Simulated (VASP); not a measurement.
# Ni (Fm-3m) in VASP: notebook, part 2 of 2

VASP 6.6.1. The steps go on from the part before.

### 3 Single point, PBE, collinear spin, ferromagnetic start

The input, INCAR:

```
ALGO = Fast
EDIFF = 1E-7
ENCUT = 520
GGA = PE
ISIF = 2
ISMEAR = 0
ISPIN = 2
LASPH = T
LCHARG = F
LMAXMIX = 4
LORBIT = 11
LREAL = F
LWAVE = F
MAGMOM = 0.8
NELM = 120
PREC = Accurate
SIGMA = 0.1
```

The input, KPOINTS:

```
k-points
0
Gamma
  22 22 22
```

The input, POSCAR:

```
Ni
1.0
    0.0000000000      1.7619350000      1.7619350000
    1.7619350000      0.0000000000      1.7619350000
    1.7619350000      1.7619350000      0.0000000000
Ni
1
Direct
    0.0000000000      0.0000000000      0.0000000000
```

Potentials or basis: VASP PAW PBE potentials, release 64 (Ni).

On the command line:

```sh
cat potpaw_PBE.64/Ni/POTCAR > POTCAR
mpirun -np 1 vasp_std > vasp.out
```

OUTCAR:

```text
EDIFF = 1E-7
   ENCUT = 520
   GGA = PE
   ISIF = 2
   ISMEAR = 0
   ISPIN = 2
   LASPH = T
   LORBIT = 11
   LREAL = F
   NELM = 120
   PREC = Accurate

 ion  position               nearest neighbor table
   1  0.000  0.000  0.000-

  LATTYP: Found a face centered cubic cell.
 ALAT       =     3.5238700000

  Lattice vectors:

 A1 = (   0.0000000000,   1.7619350000,   1.7619350000)
 A2 = (   1.7619350000,   0.0000000000,   1.7619350000)
 A3 = (   1.7619350000,   1.7619350000,   0.0000000000)

Analysis of symmetry for initial positions (statically):
=====================================================================
 Subroutine PRICEL returns:
 Original cell was already a primitive cell.

 Routine SETGRP: Setting up the symmetry group for a
 face centered cubic supercell.

 Subroutine GETGRP returns: Found 48 space group operations
 (whereof 48 operations were pure point group operations)
 out of a pool of 48 trial point group operations.

The static configuration has the point symmetry O_h .

Analysis of symmetry for dynamics (positions and initial velocities):
[... 483 lines left out ...]
      8      36.7766      0.00000
      9      36.7766      0.00000
[... 265 lines left out ...]
 k-point    24 :      -0.4545    0.0455    0.0000
  band No.  band energies     occupation
      1       4.9540      1.00000
      2       7.4838      1.00000
      3       7.5528      1.00000
      4       8.5207      1.00000
      5       9.4171      0.05630
      6       9.8458      0.00000
      7      15.5832      0.00000
      8      30.9021      0.00000
      9      33.0774      0.00000

 [... further k-points ...]

------------------------ aborting loop because EDIFF is reached ----------------------------------------

  FORCE on cell =-STRESS in cart. coord.  units (eV):
  Direction    XX          YY          ZZ          XY          YZ          ZX
  --------------------------------------------------------------------------------------
  -------------------------------------------------------------------------------------
  Total       -0.0585771     -0.0585771     -0.0585771     -0.0000000     -0.0000000      0.0000000
  in kB       -8.5790448     -8.5790448     -8.5790448     -0.0000000     -0.0000000      0.0000000
  external PRESSURE =      -8.5790448 kB  Pullay stress =       0.0000000 kB

 VOLUME and BASIS-vectors are now :
 -----------------------------------------------------------------------------
  energy-cutoff  :      520.00
  volume of cell :       10.94
      direct lattice vectors                 reciprocal lattice vectors
     0.000000000  1.761935000  1.761935000    -0.283778914  0.283778914  0.283778914
     1.761935000  0.000000000  1.761935000     0.283778914 -0.283778914  0.283778914
     1.761935000  1.761935000  0.000000000     0.283778914  0.283778914 -0.283778914

 POSITION                                       TOTAL-FORCE (eV/Angst)
 -----------------------------------------------------------------------------------
      0.00000      0.00000      0.00000         0.000000      0.000000      0.000000
 -----------------------------------------------------------------------------------
    total drift:                                0.000000      0.000000      0.000000

  FREE ENERGIE OF THE ION-ELECTRON SYSTEM (eV)
  ---------------------------------------------------
  free  energy   TOTEN  =        -5.4746112097 eV

  energy  without entropy=       -5.4662599269  energy(sigma->0) =       -5.47043557

 total charge

# of ion       s       p       d       tot
------------------------------------------
    1        0.496   0.493   8.311   9.300

 magnetization (x)

# of ion       s       p       d       tot
------------------------------------------
    1       -0.006  -0.025   0.685   0.654
```

stdout:

```text
POSCAR found type information on POSCAR Ni
 POSCAR found :  1 types and       1 ions
 scaLAPACK will be used
 LDA part: xc-table for (Slater+PW92), standard interpolation
 POSCAR, INCAR and KPOINTS ok, starting setup
 FFT: planning ... GRIDC
 FFT: planning ... GRID_SOFT
 FFT: planning ... GRID
 WAVECAR not read
 entering main loop
WARNING in EDDRMM: call to ZHEGV failed, returncode =   8  4      8
WARNING in EDDRMM: call to ZHEGV failed, returncode =   8  4      8
WARNING in EDDRMM: call to ZHEGV failed, returncode =   8  4      8
WARNING in EDDRMM: call to ZHEGV failed, returncode =   8  4      7
WARNING in EDDRMM: call to ZHEGV failed, returncode =   6  3      8
```

Wall time 62 s (1 thread of Intel Xeon Platinum 8259CL at 2.50GHz (Skylake/Cascade Lake), shared host); peak memory 0.17 GiB.

What came out:

```yaml
Free_energy: -5.4746 eV
Pressure: -0.9 GPa
Band_gap_on_the_k_mesh: none (metal or under the smearing width)
Net_moment: 0.64 μB per cell
Site_moments: Ni +0.65 μB
Valence_electrons_inside_the_program's_atomic_spheres: Ni 9.30
```

### 4 Single point, PBE, collinear spin, ferromagnetic start

INCAR is that of step 3.

The input, KPOINTS:

```
k-points
0
Gamma
  26 26 26
```

POSCAR is that of step 3.

On the command line:

```sh
cat potpaw_PBE.64/Ni/POTCAR > POTCAR
mpirun -np 1 vasp_std > vasp.out
```

It took 94 s on 1 thread of Intel Xeon Platinum 8259CL at 2.50GHz (Skylake/Cascade Lake), shared host; peak memory 0.2 GiB.

The run converged. Its results:

```
Free energy                                           : -5.4742 eV
Pressure                                              : -0.9 GPa
Band gap on the k mesh                                : none (metal or under the smearing width)
Net moment                                            : 0.63 μB per cell
Site moments                                          : Ni +0.64 μB
Valence electrons inside the program's atomic spheres : Ni 9.30
```

Levels at points of the mesh, in eV from the Fermi level:
Spin up:
```csv
k point,band 2,band 3,band 4,band 5,band 6,band 7,band 8,band 9
"(0.00, 0.00, 0.00)",-2.43,-2.43,-2.43,-1.26,-1.26,23.68,27.49,27.49
"(0.50, 0.00, 0.00)",-2.40,-2.40,-0.61,-0.61,-0.28,5.62,22.17,24.57
"(0.50, 0.50, 0.00)",-4.17,-0.55,-0.48,-0.48,2.44,9.17,14.77,14.77
```
Spin down:
```tsv
k point	band 3	band 4	band 5	band 6	band 7	band 8
(0.00, 0.00, 0.00)	-1.67	-1.67	-0.67	-0.67	23.51	27.47
(0.50, 0.00, 0.00)	-1.79	-0.35	0.15	0.15	6.04	22.02
(0.50, 0.50, 0.00)	0.06	0.38	0.38	2.40	9.41	14.78
```

### 5 Single point, PBE, collinear spin, ferromagnetic start

INCAR: that of step 4 with these lines changed.

```diff
@@ -2,3 +2,3 @@
 EDIFF = 1E-7
-ENCUT = 520
+ENCUT = 200
 GGA = PE
```

The input, KPOINTS:

```
k-points
0
Gamma
  14 14 14
```

POSCAR is that of step 4.

On the command line:

```sh
cat potpaw_PBE.64/Ni/POTCAR > POTCAR
mpirun -np 1 vasp_std > vasp.out
```

Run time: 6.8 s. Hardware: 1 thread of Intel Xeon Platinum 8259CL at 2.50GHz (Skylake/Cascade Lake), shared host; peak memory 0.11 GiB.

The run converged, but a check on its numbers failed (symmetry, net force, bounds or a known fault of this set-up), so they aren't taken as properties of the crystal.

Caveat: the cutoff lies under the usual one of these potentials, so the numbers hold a large basis-set error; the pressure on the cell as given is tens of GPa.

### 6 Overview

| k mesh | gap on the mesh (eV) | pressure (GPa) | moment (μB) |
| --- | --- | --- | --- |
| 16 × 16 × 16 | none | -1.2 | 0.60 |
| 22 × 22 × 22 | none | -0.9 | 0.64 |
| 26 × 26 × 26 | none | -0.9 | 0.63 |

Alike in all rows: task single point; level PBE; potentials or basis VASP PAW PBE potentials, release 64 (Ni); spin collinear, ferromagnetic start; cell as given; cutoff (eV) 520; smearing gaussian 0.1 eV.

Every run on the cell as given and a fine mesh finds a metal.

Absolute energies hang on the potentials; compare differences alone.
